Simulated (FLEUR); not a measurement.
# BaF2 (P6_3/mmc) in FLEUR: band structure with LDA

Aim: the band structure of BaF2 with LDA.

Everything below comes from runs of FLEUR MaX-R8.1 (later development tree). Logs are shortened: lines on timing, memory, paths and dates and some standing lists are left out, and cuts for length are marked.

### 1 Starting point

Symmetry: P6_3/mmc, No. 194, hexagonal system. The conventional cell has a = 4.455 Å, b = 4.455 Å, c = 6.217 Å, α = 90.00°, β = 90.00°, γ = 120.00°. Ba (site symmetry -6m2) is surrounded by 3 F at 2.57 Å. F (site symmetry -6m2) is surrounded by 3 Ba at 2.57 Å. F (site symmetry -3m) has 6 Ba at 3.01 Å and 8 F at 3.01 to 3.11 Å as nearest neighbours.

The cell comes from a database or a generator and needn't be the stable form of this composition.

### 2 Band structure, LDA

inp.xml reads:

```xml
<?xml version="1.0" encoding="UTF-8" standalone="no"?>
<fleurInput fleurInputVersion="0.39">
   <comment>
      BaF2                                                                                                
   </comment>
   <calculationSetup>
      <cutoffs Kmax="4.1" Gmax="12.7" GmaxXC="12.7" numbands="0"/>
      <scfLoop itmax="60" minDistance="0.00001" maxIterBroyd="15" imix="Anderson" alpha="0.05" precondParam="0.0" spinf="2.0" sdNocoIR="T"/>
      <coreElectrons ctail="T" frcor="F" kcrel="0" coretail_lmax="0"/>
      <xcFunctional name="vwn" relativisticCorrections="F"/>
      <magnetism jspins="1"/>
      <soc l_soc="F" theta="0.0" phi="0.0" spav="F"/>
      <expertModes spex="0" secvar="F"/>
      <geometryOptimization l_f="F" forcealpha="1.0" forcemix="BFGS" epsdisp="0.00001" epsforce="0.00001"/>
      <ldaU l_linMix="F" mixParam="0.05" spinf="1.0"/>
   </calculationSetup>
   <cell>
      <bzIntegration valenceElectrons="68.0" mode="hist" fermiSmearingEnergy="0.00183747">
         <kPointListSelection listName="default-1"/>
         <!-- k-points included here -->
         <xi:include xmlns:xi="http://www.w3.org/2001/XInclude" href="kpts.xml"> </xi:include>
      </bzIntegration>
      <!-- symmetry operations included here -->
      <xi:include xmlns:xi="http://www.w3.org/2001/XInclude" href="sym.xml"> </xi:include>
[... 40 lines left out ...]
      <atomGroup species="Barium (Ba)">
         <relPos label="                   1">-1.000/3.000 1.000/3.000 -1.000/4.000</relPos>
         <relPos label="                   2">1.000/3.000 -1.000/3.000 1.000/4.000</relPos>
         <force calculate="T" relaxXYZ="TTT"/>
      </atomGroup>
      <atomGroup species="Fluorine (F)">
         <relPos label="                   3">1.000/3.000 -1.000/3.000 -1.000/4.000</relPos>
         <relPos label="                   4">-1.000/3.000 1.000/3.000 1.000/4.000</relPos>
         <force calculate="T" relaxXYZ="TTT"/>
      </atomGroup>
      <atomGroup species="Fluorine (F)">
         <relPos label="                   5">.0000000000 .0000000000 .0000000000</relPos>
         <relPos label="                   6">.0000000000 .0000000000 1.000/2.000</relPos>
         <force calculate="T" relaxXYZ="TTT"/>
      </atomGroup>
   </atomGroups>
   <output dos="F" band="F" slice="F">
      <checks vchk="F" cdinf="F"/>
      <bandDOS minEnergy="-.5*Htr" maxEnergy="0.5*Htr" sigma="0.015" storeEVData="T"/>
      <vacuumDOS vacdos="F" integ="F" star="F" nstars="0" locx1="0.0" locy1="0.0" locx2="0.0" locy2="0.0" nstm="0" tworkf="0.0"/>
      <unfoldingBand unfoldBand="F" supercellX="1" supercellY="1" supercellZ="1"/>
      <plotting iplot="0" polar="F">
         <plot TwoD="T" vec1="  1.0  0.0  0.0" vec2="  0.0  1.0  0.0" vec3="  0.0  0.0  1.0" zero="  0.0  0.0  0.0" file="plot"/>
      </plotting>
      <chargeDensitySlicing numkpt="0" minEigenval="0.0" maxEigenval="0.0" nnne="0" pallst="F"/>
      <specialOutput eonly="F"/>
      <moessbauerParams electricFieldGradient="T" isomerShift="T" coreHyperfine="T" valenceHyperfine="T"/>
      <magneticCircularDichroism mcd="F" energyLo="-10.0" energyUp="0.0"/>
   </output>
  <!-- We include the file relax.xml here to enable relaxations (see documentation) -->
  <xi:include xmlns:xi="http://www.w3.org/2001/XInclude" href="relax.xml"> <xi:fallback/> </xi:include>
</fleurInput>
```

crystal.txt reads:

```
BaF2
&input cartesian=F /
4.4553904660  0.0000000000  0.0000000000
-2.2276952330  3.8584813274  0.0000000000
0.0000000000  0.0000000000  6.2166700000
1.8897261246
1.0 1.0 1.0

6
56 0.6666666666  0.3333333332  0.7500000000
56 0.3333333332  0.6666666666  0.2500000000
9 0.3333333332  0.6666666666  0.7500000000
9 0.6666666666  0.3333333332  0.2500000000
9 -0.0000000001  -0.0000000001  0.0000000000
9 -0.0000000001  -0.0000000001  0.5000000000

&kpt div1=7 div2=7 div3=5 gamma=T /
```

inp.xml (bands) reads:

```
<?xml version="1.0" encoding="UTF-8" standalone="no"?>
<fleurInput fleurInputVersion="0.39">
   <comment>
      BaF2                                                                                                
   </comment>
   <calculationSetup>
      <cutoffs Kmax="4.1" Gmax="12.7" GmaxXC="12.7" numbands="0"/>
      <scfLoop itmax="60" minDistance="0.00001" maxIterBroyd="15" imix="Anderson" alpha="0.05" precondParam="0.0" spinf="2.0" sdNocoIR="T"/>
      <coreElectrons ctail="T" frcor="F" kcrel="0" coretail_lmax="0"/>
      <xcFunctional name="vwn" relativisticCorrections="F"/>
      <magnetism jspins="1"/>
      <soc l_soc="F" theta="0.0" phi="0.0" spav="F"/>
      <expertModes spex="0" secvar="F"/>
      <geometryOptimization l_f="F" forcealpha="1.0" forcemix="BFGS" epsdisp="0.00001" epsforce="0.00001"/>
      <ldaU l_linMix="F" mixParam="0.05" spinf="1.0"/>
   </calculationSetup>
   <cell>
      <bzIntegration valenceElectrons="68.0" mode="hist" fermiSmearingEnergy="0.00183747">
         <kPointListSelection listName="path-1"/>
         <!-- k-points included here -->
         <xi:include xmlns:xi="http://www.w3.org/2001/XInclude" href="kpts.xml"> </xi:include>
      </bzIntegration>
      <!-- symmetry operations included here -->
      <xi:include xmlns:xi="http://www.w3.org/2001/XInclude" href="sym.xml"> </xi:include>
[... 39 lines left out ...]
   <atomGroups>
      <atomGroup species="Barium (Ba)">
         <relPos label="                   1">-1.000/3.000 1.000/3.000 -1.000/4.000</relPos>
         <relPos label="                   2">1.000/3.000 -1.000/3.000 1.000/4.000</relPos>
         <force calculate="T" relaxXYZ="TTT"/>
      </atomGroup>
      <atomGroup species="Fluorine (F)">
         <relPos label="                   3">1.000/3.000 -1.000/3.000 -1.000/4.000</relPos>
         <relPos label="                   4">-1.000/3.000 1.000/3.000 1.000/4.000</relPos>
         <force calculate="T" relaxXYZ="TTT"/>
      </atomGroup>
      <atomGroup species="Fluorine (F)">
         <relPos label="                   5">.0000000000 .0000000000 .0000000000</relPos>
         <relPos label="                   6">.0000000000 .0000000000 1.000/2.000</relPos>
         <force calculate="T" relaxXYZ="TTT"/>
      </atomGroup>
   </atomGroups>
   <output dos="F" band="T" slice="F">
      <checks vchk="F" cdinf="F"/>
      <bandDOS minEnergy="-.5*Htr" maxEnergy="0.5*Htr" sigma="0.015" storeEVData="T"/>
      <vacuumDOS vacdos="F" integ="F" star="F" nstars="0" locx1="0.0" locy1="0.0" locx2="0.0" locy2="0.0" nstm="0" tworkf="0.0"/>
      <unfoldingBand unfoldBand="F" supercellX="1" supercellY="1" supercellZ="1"/>
      <plotting iplot="0" polar="F">
         <plot TwoD="T" vec1="  1.0  0.0  0.0" vec2="  0.0  1.0  0.0" vec3="  0.0  0.0  1.0" zero="  0.0  0.0  0.0" file="plot"/>
      </plotting>
      <chargeDensitySlicing numkpt="0" minEigenval="0.0" maxEigenval="0.0" nnne="0" pallst="F"/>
      <specialOutput eonly="F"/>
      <moessbauerParams electricFieldGradient="T" isomerShift="T" coreHyperfine="T" valenceHyperfine="T"/>
      <magneticCircularDichroism mcd="F" energyLo="-10.0" energyUp="0.0"/>
   </output>
  <!-- We include the file relax.xml here to enable relaxations (see documentation) -->
  <xi:include xmlns:xi="http://www.w3.org/2001/XInclude" href="relax.xml"> <xi:fallback/> </xi:include>
</fleurInput>
```

Potentials or basis: all-electron, FLAPW.

Command:

```bash
inpgen -f crystal.txt -profile fastHighL
# inp.xml edited to the form shown
mpirun -n 4 fleur_MPI -pe_per_kpt 1
mpirun -n 4 fleur_MPI -pe_per_kpt 1   # second run, on inp.xml (bands)
```

Output:

```text
Welcome to FLEUR        (www.flapw.de)
      MaX-Release 8.1          (www.max-centre.eu)

 ========== k-point set info ==========
 Selected k-point list: default-1
 k-point list type: mesh
 7 x 7 x 5
 Number of k points: 24

 ------------Calculation Setup---------------------------
 Number of MPI-tasks      :            4
 Number of PE/node        :            4
 Number of OMP-threads    :            1
 Using exactly            1  PE per kpt
 Using exactly            1  PE per kpt
 Using exactly            1  PE per kpt
 Using exactly            1  PE per kpt
 k-points in parallel     :            4
 pe's per k-point         :            1
 No of k-point loops      :            6
 Eigenvalue solver        :       lapack
 Number of basis functions:         1143
 Approximate size of matrices (H+S) per k-point:         0.019 GB
 --------------------------------------------------------
 Iteration:     1   Distance:      14.87754404 me/bohr^3
 Iteration:     2   Distance:      12.56027926 me/bohr^3
 Iteration:     3   Distance:       4.40093431 me/bohr^3
 Iteration:     4   Distance:       5.94649732 me/bohr^3
 Iteration:     5   Distance:       0.61775680 me/bohr^3
 Iteration:     6   Distance:       0.41129840 me/bohr^3
 Iteration:     7   Distance:       0.64623449 me/bohr^3
 Iteration:     8   Distance:       0.04804565 me/bohr^3
 Iteration:     9   Distance:       0.04448993 me/bohr^3
 Iteration:    10   Distance:       0.01455274 me/bohr^3
 Iteration:    11   Distance:       0.00479793 me/bohr^3
 Iteration:    12   Distance:       0.00308789 me/bohr^3
 Iteration:    13   Distance:       0.00033215 me/bohr^3
 Iteration:    14   Distance:       0.00057468 me/bohr^3
 Iteration:    15   Distance:       0.00001339 me/bohr^3
 Iteration:    16   Distance:       0.00001232 me/bohr^3
 Iteration:    17   Distance:       0.00000603 me/bohr^3

 ********************************************************************
 Run finished successfully
 Stop message:
   all done
 ********************************************************************
```

It took 66 s on 4 MPI ranks of Arm Neoverse V2, shared host.

Results:

```yaml
Free_energy: -453457.1994 eV
Band_gap_on_the_k_mesh: 5.69 eV, direct
Band_gap_along_the_path: 5.69 eV, direct
Valence_electrons_inside_the_program's_atomic_spheres: Ba 16.95; F 7.04, 6.98 (radii Ba 2.48, F 2.02 bohr)
```

Levels at the corners of the path, in eV from the valence-band top:
| point | band 31 | band 32 | band 33 | band 34 | band 35 | band 36 | band 37 | band 38 |
| --- | --- | --- | --- | --- | --- | --- | --- | --- |
| Γ | -0.90 | -0.28 | -0.28 | 0.00 | 5.69 | 6.76 | 6.76 | 8.12 |
| M | -0.83 | -0.67 | -0.43 | -0.14 | 6.84 | 7.03 | 7.16 | 7.24 |
| K | -0.64 | -0.62 | -0.62 | -0.17 | 5.87 | 7.36 | 7.36 | 7.60 |
| Γ | -0.90 | -0.28 | -0.28 | 0.00 | 5.69 | 6.76 | 6.76 | 8.12 |
| A | -0.51 | -0.51 | -0.51 | -0.51 | 8.04 | 8.04 | 8.04 | 8.04 |
| L | -0.56 | -0.56 | -0.53 | -0.53 | 7.17 | 7.17 | 8.19 | 8.19 |
| H | -0.59 | -0.59 | -0.54 | -0.54 | 7.41 | 7.41 | 7.70 | 7.70 |
| A | -0.51 | -0.51 | -0.51 | -0.51 | 8.04 | 8.04 | 8.04 | 8.04 |
| L | -0.56 | -0.56 | -0.53 | -0.53 | 7.17 | 7.17 | 8.19 | 8.19 |
| M | -0.83 | -0.67 | -0.43 | -0.14 | 6.84 | 7.03 | 7.16 | 7.24 |
| K | -0.64 | -0.62 | -0.62 | -0.17 | 5.87 | 7.36 | 7.36 | 7.60 |
| H | -0.59 | -0.59 | -0.54 | -0.54 | 7.41 | 7.41 | 7.70 | 7.70 |

Core levels (eV from the Fermi level):
```tsv
atom	levels
1 Ba	1s1/2 -37180.9, 2s1/2 -5867.4, 2p1/2 -5528.9, 2p3/2 -5147.7, 3s1/2 -1230.2, 3p1/2 -1087.9, 3p3/2 -1014.2, 4s1/2 -233.0, 3d3/2 -763.6, 3d5/2 -747.9, 4p1/2 -181.3, 4p3/2 -165.8
2 Ba	1s1/2 -37180.9, 2s1/2 -5867.4, 2p1/2 -5528.9, 2p3/2 -5147.7, 3s1/2 -1230.2, 3p1/2 -1087.9, 3p3/2 -1014.2, 4s1/2 -233.0, 3d3/2 -763.6, 3d5/2 -747.9, 4p1/2 -181.3, 4p3/2 -165.8
3 F	1s1/2 -647.3
4 F	1s1/2 -647.3
5 F	1s1/2 -646.5
6 F	1s1/2 -646.5
```

Caveat: spin-orbit coupling is left out, which moves the levels of the heavy elements.
